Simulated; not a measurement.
**Sb3Au: do energies and stresses tell the same story?**

Theory: DFT PBE, scalar-relativistic, plane waves, PAW.

Cutoff 420 eV; k points 10×10×10 on the computed 4-atom cell (Γ-centred); Gaussian smearing, width 0.10 eV; no spin polarisation.

Relaxed cell: Im-3m, a = 5.967 Å, b = 5.967 Å, c = 5.967 Å, α = 90.00°, β = 90.00°, γ = 90.00°, 4 atoms in the primitive cell. Whether it is the stable form of this composition wasn't checked.

Energies at zero smearing and pressures from the stress tensor, at volumes with shape and atoms relaxed:
| V (Å³/atom) | E − E(first) (meV/atom) | P (GPa) |
| --- | --- | --- |
| 23.365 | 0.00 | 11.66 |
| 24.161 | -48.31 | 7.90 |
| 24.958 | -79.55 | 4.76 |
| 25.754 | -96.57 | 2.15 |
| 26.551 | -101.72 | -0.03 |
| 27.347 | -96.97 | -1.84 |
| 28.144 | -83.95 | -3.36 |
| 29.206 | -56.11 | -4.99 |

Problem. Check P = −dE/dV between neighbouring volumes, and get the bulk modulus from the pressures alone.

Solution. With 1 eV/Å³ = 160.2 GPa:
| middle V (Å³/atom) | −ΔE/ΔV (GPa) | mean P (GPa) |
| --- | --- | --- |
| 23.763 | 9.717 | 9.777 |
| 24.559 | 6.284 | 6.330 |
| 25.356 | 3.424 | 3.458 |
| 26.152 | 1.036 | 1.063 |
| 26.949 | -0.955 | -0.935 |
| 27.745 | -2.619 | -2.601 |
| 28.675 | -4.200 | -4.172 |

The two differ by 0.06 GPa at most. The mean of two end pressures misses the average over a step by about ΔV² P″/12, up to 0.06 GPa here; with that taken off 0.01 GPa remains. Around V = 26.551 Å³/atom, the two neighbours give B = −V ΔP/ΔV = 26.551 × 4.00 / 1.593 = 66.6 GPa, against B0 = 66.3 GPa from the Birch–Murnaghan fit of the energies.

Spin–orbit coupling is left out, which can shift energies with elements as heavy as these.

Wall times with 4 atoms in the input, where recorded: PBE single point (8 runs), 4.6 to 40 s each; PBE cell relaxation, 29 s. They ran on one thread of Intel Xeon Platinum 8559C (Emerald Rapids). Launch command: `dft run input.yaml --threads 1 --pin off --max-ram 2560MiB --backend cpu --events-out ev --progress --plain --runs-dir out`. Each time covers all that its run computed. The hosts were shared, so the times are rough. The program was a development build.
